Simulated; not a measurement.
Be2B under changes of volume

One of the cells (8.487 Å³/atom); the others are scaled copies at fixed shape and fractional positions:

```
B Be
1.0
     0.00000    2.33500    2.33500
     2.33500    0.00000    2.33500
     2.33500    2.33500    0.00000
B Be
1 2
Direct
  0.00000 0.00000 0.00000
  0.75000 0.75000 0.75000
  0.25000 0.25000 0.25000
```

| Property | Result |
| --- | --- |
| Program | unnamed code |
| Functional | PBE |
| Potentials or basis | built-in PAW |
| Cutoff | 420 eV (not typed: the program's choice for these potentials) |
| k mesh | 10 × 10 × 10 |
| Occupations | fermi-dirac, width 0.05 eV |
| Spin | no spin polarisation |

```csv
volume (Å³/atom),energy over the lowest point (meV/atom),pressure (GPa)
7.978,0.00,-0.6
8.148,2.19,-3.5
8.318,7.35,-6.1
8.487,15.19,-8.6
8.657,25.49,-10.8
8.827,38.01,-12.8
8.997,?,?
```

What does the run at 8.997 Å³/atom give?

Energy over the lowest point 52.56 meV/atom; pressure -14.6 GPa.

Worked out: A Birch-Murnaghan fit of order 3 (a polynomial in V^(-2/3)) to the other rows has its minimum at 7.95 Å³/atom, just outside them, with B0 = V·E''(V) = 148 GPa and B' = 3.8. It gives 52.53 meV/atom at 8.997 Å³/atom, against the run's 52.56, and -dE/dV = -14.6 GPa, against -14.6.

Energies are extrapolated to zero smearing.

Time and hardware: 7 timed runs behind this (PBE single point; inputs of 3 atoms) needed 0.34 to 0.45 s of wall time each (median 0.44 s), on 2 threads of AMD EPYC 9R45 (Zen 5). Launch command: `dft run input.yaml --threads 2 --pin off --max-ram 5120MiB --backend cpu --events-out ev --progress --plain --runs-dir out`. The hosts were shared with other jobs. The program was a development build.
